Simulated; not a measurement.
Input and command of a plane-wave DFT calculation:

```yaml
crystal:
  lattice:
    - [-3.1961783411, 4.8443931905, 2.9487850704]
    - [3.1961783411, -4.8443931905, 2.9487850704]
    - [3.1961783411, 4.8443931905, -2.9487850704]
  atoms:
    - { symbol: Si, position: [0.25, 0.25, 0.0] }
    - { symbol: Si, position: [0.75, 0.75, 0.0] }
    - { symbol: Se, position: [0.1233412128, 0.8012455703, 0.9245867831] }
    - { symbol: Se, position: [0.8766587872, 0.1987544297, 0.0754132169] }
    - { symbol: Se, position: [0.6233412128, 0.6987544297, 0.3220956425] }
    - { symbol: Se, position: [0.3766587872, 0.3012455703, 0.6779043575] }
basis:
  ecutwfc: 500
kpoints:
  mp_grid: { grid: [6, 6, 6] }
hamiltonian:
  xc: r2scan
scf:
  occupations: { method: gaussian, width: 0.02 }
output:
  forces: true
  stress: true
  eigenvalues: true
  write_density: true
  write_potential: true
  elf: true
  volumetric_format: npy
relax:
  adjacent_minimum: "off"
  f_tol: 0.01
  max_steps: 80
  cell: { stress_tol: 0.05 }
```

```bash
dft run input.yaml --threads 1 --pin off --max-ram 2560MiB --backend cpu --events-out ev --progress --plain --runs-dir out
```

Processor: Intel(R) Xeon(R) Platinum 8259CL CPU @ 2.50GHz (Skylake/Cascade Lake), 1 thread, on a host shared with other jobs.

Q: Estimate time, memory and problem size.

A: About 5.5 min on 1 thread of Intel(R) Xeon(R) Platinum 8259CL CPU @ 2.50GHz (Skylake/Cascade Lake), on a shared host, peak memory 1.2 GiB. It solves 44 bands at 46 k points (the mesh reduced by the symmetry that the task leaves, which can be less than the crystal's) with about 4647 plane waves (on the last cell), in 52 SCF iterations over 8 ionic steps.
